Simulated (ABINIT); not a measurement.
Wanted: the native input for an ABINIT 10.8.3 (patched build) run.

* Task: single point
* Functional: PBE
* Potentials or basis: JTH PAW PBE v2.0
* Cutoff: 544 eV
* k mesh: 4 × 4 × 4
* Occupations: fermi-dirac, width 0.05 eV
* Spin: no spin polarisation
* Fine-grid cutoff: 1088.46 eV

GdSe:

```
Gd Se
1.0
     0.00000    2.88550    2.88550
     2.88550    0.00000    2.88550
     2.88550    2.88550    0.00000
Gd Se
1 1
Direct
  0.00000 0.00000 0.00000
  0.50000 0.50000 0.50000
```

One way to write it, as run:

run.abi

```
pp_dirpath "./"
pseudos "Gd.GGA_PBE-JTH.xml, Se.GGA_PBE-JTH.xml"

acell 3*1.0
rprim
     0.0000000000     5.4528047326     5.4528047326
     5.4528047326     0.0000000000     5.4528047326
     5.4528047326     5.4528047326     0.0000000000
ntypat 2
znucl 64 34
natom 2
typat 1 2
xred
     0.0000000000     0.0000000000     0.0000000000
     0.5000000000     0.5000000000     0.5000000000

ecut 20.0
pawecutdg 40.0
pawxcdev 0

kptopt 1
ngkpt 4 4 4
nshiftk 1
shiftk 0.0 0.0 0.0

ixc 11

nband 19
occopt 3
tsmear 0.05 eV

nstep 100
tolvrs 1.0e-9

iomode 3
prtwf 0
prtden 0
prteig 0
prtebands 0
```

Potentials or basis: JTH PAW PBE v2.0.

Run with:

```console
$ abinit run.abi > log 2>&1
```

Results of the run:

```yaml
Pressure: 2.4 GPa
Band_gap_on_the_k_mesh: none (metal or under the smearing width)
Valence_electrons_inside_the_program's_atomic_spheres: Gd 15.62; Se 4.08
```

Caveat: the k mesh is coarse (spacing up to 0.47 Å⁻¹), so the values aren't converged; the run has no spin polarisation; without U or exact exchange the f levels are misplaced, which can close gaps and shift moments and volumes.

Wall time 25 s on 1 thread of Intel(R) Xeon(R) Platinum 8375C CPU @ 2.90GHz (Ice Lake), with other jobs on the host, peak memory 0.13 GiB.
